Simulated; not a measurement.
## LiMg: what changed settings do

All trials start from this input:

```yaml
crystal:
  lattice:
    - [3.415326, 0.0, 0.0]
    - [0.0, 3.415326, 0.0]
    - [0.0, 0.0, 3.415326]
  atoms:
    - { symbol: Li, position: [0.0, 0.0, 0.0] }
    - { symbol: Mg, position: [0.5, 0.5, 0.5] }
basis:
  ecutwfc: 420
kpoints:
  mp_grid: { grid: [8, 8, 8] }
hamiltonian:
  xc: pbe
scf:
  occupations: { method: gaussian, width: 0.1 }
output:
  forces: true
  stress: true
  eigenvalues: true
```

Command:

```bash
dft run input.yaml --threads 1 --pin off --max-ram 1331MiB --backend cpu --events-out ev --progress --plain --runs-dir out
```

The run converges in 6 SCF iterations on 35 irreducible k-points: pressure 0.35 GPa, no gap.

These settings were drawn at random to show what each does; none of the numbers is a converged property of the crystal. Each trial's input is given as a difference from the reference's; energies are extrapolated to zero smearing where there is one, and pressure is positive in compression. Charged cells sit in a uniform background, and their pressures hang on that convention.

Problem. Trial 1:

```diff
 basis:
-  ecutwfc: 420
+  ecutwfc: "47 Ry"
 kpoints:
-  mp_grid: { grid: [8, 8, 8] }
+  mp_grid: { grid: [8, 6, 5], shift: [0.5, 0.5, 0.5] }
 hamiltonian:
-  xc: pbe
+  xc: blyp
 scf:
-  occupations: { method: gaussian, width: 0.1 }
+  occupations: { method: gaussian, width: 0.0072 }
```

What happens?

Solution. The run converges in 6 SCF iterations on 36 irreducible k-points: pressure 0.79 GPa, no gap. It warns that the mesh lowers the symmetry.

Problem. Trial 2 (atoms moved):

```diff
 crystal:
   atoms:
-    - { symbol: Li, position: [0.0, 0.0, 0.0] }
-    - { symbol: Mg, position: [0.5, 0.5, 0.5] }
+    - { symbol: Li, position: [-0.0026746321, -0.0039314696, -0.0113184712] }
+    - { symbol: Mg, position: [0.5076677651, 0.4960762131, 0.4921774005] }
+total_charge: -0.1
```

How does this run end?

Solution. The run converges in 6 SCF iterations on 170 irreducible k-points: pressure -1.41 GPa (with the neutralising background of the charged cell), largest force 0.077 eV/Å, no gap.

Problem. Trial 3:

```diff
 basis:
-  ecutwfc: 420
+  ecutwfc: 350
```

What does the program give?

Solution. The run converges in 6 SCF iterations on 35 irreducible k-points: energy 0.56 meV per atom above the reference, pressure 0.35 GPa, no gap. It warns that the cutoff lies under the recommended one, 420 eV for these potentials.

Problem. Trial 4:

```diff
 crystal:
   lattice:
-    - [3.415326, 0.0, 0.0]
-    - [0.0, 3.415326, 0.0]
-    - [0.0, 0.0, 3.415326]
+    - [3.3656540762, 0.0, 0.0]
+    - [0.0, 3.3656540762, 0.0]
+    - [0.0, 0.0, 3.3656540762]
 scf:
-  occupations: { method: gaussian, width: 0.1 }
+  occupations: { method: methfessel_paxton }
+  max_iter: 3
+  convergence: { accept_max_iter: true }
```

What does the program give?

Solution. It warns that the printed bands weren't solved further after the SCF. The run stops unconverged after 3 SCF iterations (the limit was accepted, so it prints numbers of an unconverged density).

Next try, with these keys changed back:

```diff
 scf:
-  max_iter: 3
-  convergence: { accept_max_iter: true }
+  max_iter: 88
```

The run converges in 4 SCF iterations on 35 irreducible k-points: energy 5.27 meV per atom above the reference, pressure 1.67 GPa, no gap.

Problem. Trial 5 (one atom moved):

```diff
 crystal:
   atoms:
-    - { symbol: Mg, position: [0.5, 0.5, 0.5] }
+    - { symbol: Mg, position: [0.5, 0.6463989089, 0.5] }
+  symmetry: { tolerance: 0.01 }
-basis:
-  ecutwfc: 420
+basis: {}
 kpoints:
-  mp_grid: { grid: [8, 8, 8] }
+  mp_grid: { grid: [2, 2, 2] }
 hamiltonian:
-  xc: pbe
+  xc: pw92
 scf:
+  lower_state_search: "off"
+  mixing: { ndim: 6, preconditioner: ldos }
+  max_iter: 91
```

What does the program give?

Solution. The run converges in 8 SCF iterations on 6 irreducible k-points: pressure -0.21 GPa, largest force 0.620 eV/Å, no gap.

Problem. Trial 6:

```diff
 basis:
-  ecutwfc: 420
+  ecutwfc: 230
+  ecutrho_ratio: 10
 scf:
+  mixing: { algorithm: broyden }
+  max_iter: 84
```

How does this run end?

Solution. The run converges in 5 SCF iterations on 35 irreducible k-points: energy 283 meV per atom above the reference, pressure 0.33 GPa (unreliable at so low a cutoff), no gap. It warns that the cutoff lies under the recommended one, 420 eV for these potentials.

Problem. Trial 7:

```diff
 basis:
-  ecutwfc: 420
+  ecutwfc: 500
 hamiltonian:
-  xc: pbe
+  xc: r2scan
```

What does the program give?

Solution. The run converges in 6 SCF iterations on 35 irreducible k-points: pressure 0.36 GPa, no gap.

Problem. Trial 8:

```diff
 basis:
-  ecutwfc: 420
+  ecutwfc: "47 Ry"
 kpoints:
-  mp_grid: { grid: [8, 8, 8] }
+  mp_grid: { grid: [2, 2, 2], shift: [0.25, 0.25, 0.25] }
 hamiltonian:
-  xc: pbe
+  xc: r2scan
 scf:
+  conv_thr: 1.0e-08
+  max_iter: 53
```

What does the program give?

Solution. The program refuses the input:

```text
Error: YAML parse error: error: line 17 column 3: unknown field `conv_thr`, expected one of max_iter, algorithm, n_extra_bands, self_checks, convergence, lower_state_search, omitted_lower_state_checks, lower_solution_reach, mixing, occupations, eigensolver, initial_density, exx
```

Next try, without the unknown key:

```diff
 scf:
-  conv_thr: 1.0e-08
```

The run converges in 6 SCF iterations on 4 irreducible k-points: pressure 0.78 GPa, no gap. It warns that the mesh lowers the symmetry.

Timing: 10 of the runs behind this (inputs of 2 atoms; 1 unconverged or failed) lasted 0.73 to 9.7 s of wall time each (median 2 s), on one thread (processor not recorded). Of these: PBE single point (5 runs), 1.1 to 9.7 s each; BLYP single point, 3.2 s; r2SCAN single point (2 runs), 2.8 to 4.8 s each. This isn't a like-for-like benchmark. The program was a development build.
